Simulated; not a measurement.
Input and command of a plane-wave DFT calculation:

```yaml
crystal:
  lattice:
    - [3.2410431072, 0.0, 0.0]
    - [-1.6205215536, 2.8068256656, 0.0]
    - [0.0, 0.0, 24.5856799856]
  atoms:
    - { symbol: Mo, position: [0.0, 0.0, 0.3050556261] }
    - { symbol: P, position: [0.3333333333, 0.6666666667, 0.370037084] }
    - { symbol: Mo, position: [0.0, 0.0, 0.435018542] }
    - { symbol: P, position: [0.3333333333, 0.6666666667, 0.5] }
    - { symbol: Mo, position: [0.0, 0.0, 0.564981458] }
    - { symbol: P, position: [0.3333333333, 0.6666666667, 0.629962916] }
    - { symbol: Mo, position: [0.0, 0.0, 0.6949443739] }
basis:
  ecutwfc: 420
kpoints:
  mp_grid: { grid: [12, 12, 1] }
hamiltonian:
  xc: pbe
scf:
  occupations: { method: gaussian, width: 0.1 }
output:
  forces: true
  stress: true
  eigenvalues: true
  write_density: true
  write_potential: true
  elf: true
  volumetric_format: npy
efield:
  axis: 3
  dipole_correction: true
  ramp_width: 0.04
```

```bash
dft run input.yaml --threads 1 --pin off --max-ram 2560MiB --backend cpu --events-out ev --progress --plain --runs-dir out
```

Processor: Arm Neoverse V2, 1 thread, on a host shared with other jobs.

Task: How long does it run, and how much memory does it take?

Result: About 20 s on 1 thread of Arm Neoverse V2, with other jobs on the host, peak memory 0.45 GiB. It solves 43 bands at 19 k points (the mesh reduced by symmetry) with about 4463 plane waves, in 8 SCF iterations.
